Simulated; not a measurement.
**CsBr: where the heat goes in a short trajectory**

These are results of an electronic-structure code, DFT PBEsol, scalar-relativistic, plane waves, PAW, not measurements. Cutoff 420 eV, Γ-centred 1×1×1 k-points, Fermi–Dirac smearing of 0.02 eV. The mesh is coarse. No spin polarisation.

16 atoms start on the lattice sites below (V = 629.9 Å³, 1.00 times the source cell's; static pressure 0.47 GPa, largest force component 0.00 eV/Å) with velocities drawn for 200 K; constant energy, fixed cell, 102 steps of 1.5 fs.

```yaml
crystal:
  lattice:
    - [8.57200, 0.00000, 0.00000]
    - [0.00000, -8.57200, 0.00000]
    - [0.00000, 0.00000, -8.57200]
  atoms:
    - { symbol: Cs, position: [0.00000, 0.50000, 0.50000] }
    - { symbol: Cs, position: [0.00000, 0.50000, 0.00000] }
    - { symbol: Cs, position: [0.00000, 0.00000, 0.50000] }
    - { symbol: Cs, position: [0.00000, 0.00000, 0.00000] }
    - { symbol: Cs, position: [0.50000, 0.50000, 0.50000] }
    - { symbol: Cs, position: [0.50000, 0.50000, 0.00000] }
    - { symbol: Cs, position: [0.50000, 0.00000, 0.50000] }
    - { symbol: Cs, position: [0.50000, 0.00000, 0.00000] }
    - { symbol: Br, position: [0.25000, 0.25000, 0.25000] }
    - { symbol: Br, position: [0.25000, 0.25000, 0.75000] }
    - { symbol: Br, position: [0.25000, 0.75000, 0.25000] }
    - { symbol: Br, position: [0.25000, 0.75000, 0.75000] }
    - { symbol: Br, position: [0.75000, 0.25000, 0.25000] }
    - { symbol: Br, position: [0.75000, 0.25000, 0.75000] }
    - { symbol: Br, position: [0.75000, 0.75000, 0.25000] }
    - { symbol: Br, position: [0.75000, 0.75000, 0.75000] }
```

| t (fs) | T (K) | kinetic energy (meV/atom) | potential energy over the first frame (meV/atom) | P with the kinetic part (GPa) |
| --- | --- | --- | --- | --- |
| 0.0 | 200 | 24.2 | 0.0 | 0.54 |
| 10.5 | 198 | 24.0 | 0.2 | 0.55 |
| 21.0 | 192 | 23.3 | 0.9 | 0.56 |
| 31.5 | 183 | 22.2 | 2.1 | 0.57 |
| 42.0 | 170 | 20.6 | 3.6 | 0.59 |
| 52.5 | 155 | 18.8 | 5.5 | 0.61 |
| 63.0 | 138 | 16.7 | 7.5 | 0.64 |
| 73.5 | 120 | 14.5 | 9.7 | 0.67 |
| 84.0 | 103 | 12.5 | 11.8 | 0.70 |
| 94.5 | 88 | 10.6 | 13.6 | 0.73 |
| 105.0 | 76 | 9.1 | 15.1 | 0.75 |
| 115.5 | 67 | 8.2 | 16.1 | 0.77 |
| 126.0 | 63 | 7.7 | 16.6 | 0.78 |
| 136.5 | 63 | 7.6 | 16.6 | 0.79 |
| 147.0 | 66 | 8.0 | 16.3 | 0.79 |

T counts 3N − 3 degrees of freedom. Means over every step of the second half, not only the rows shown: T = 77 K, kinetic energy 9.3 meV/atom, potential energy 15.0 meV/atom, P = 0.75 GPa.

Does the potential energy follow equipartition for harmonic vibrations?

In a harmonic crystal each vibration holds as much potential as kinetic energy on average, here 9.3 meV/atom. The run has 15.0, a ratio of 1.61. All modes start in phase at zero potential energy, and slow ones that pass their first turning point in this window can alone give an excess; anharmonic motion or disorder setting in would add to it. At constant energy a start from the lattice sites hands about half of the kinetic energy to the potential, so T should settle near 100 K. So short a run gives a rough mean.

Split the rise of pressure into the kinetic part and the rest. Can a thermal Grüneisen parameter be estimated?

The program counts the kinetic part as N k_B T/V = 0.03 GPa. The pressure lies 0.28 GPa over the static one in all, so the forces add 0.25 GPa. The potential energy lies far over its harmonic share. So short a run, begun with all modes in phase, can do that alone, and strong anharmonicity or disorder would add to it; no γ is drawn.

Wall time of the runs with 16 atoms in the input: PBEsol single point, 1.7 s; PBEsol dynamics run, 78 s. They ran on 4 threads (processor not recorded). Launch command: `dft run input.yaml --threads 4 --pin off --max-ram 5120MiB --backend cpu --events-out ev --progress --plain --runs-dir out`. The times give a sense of scale, and aren't a controlled comparison. The program was a development build.
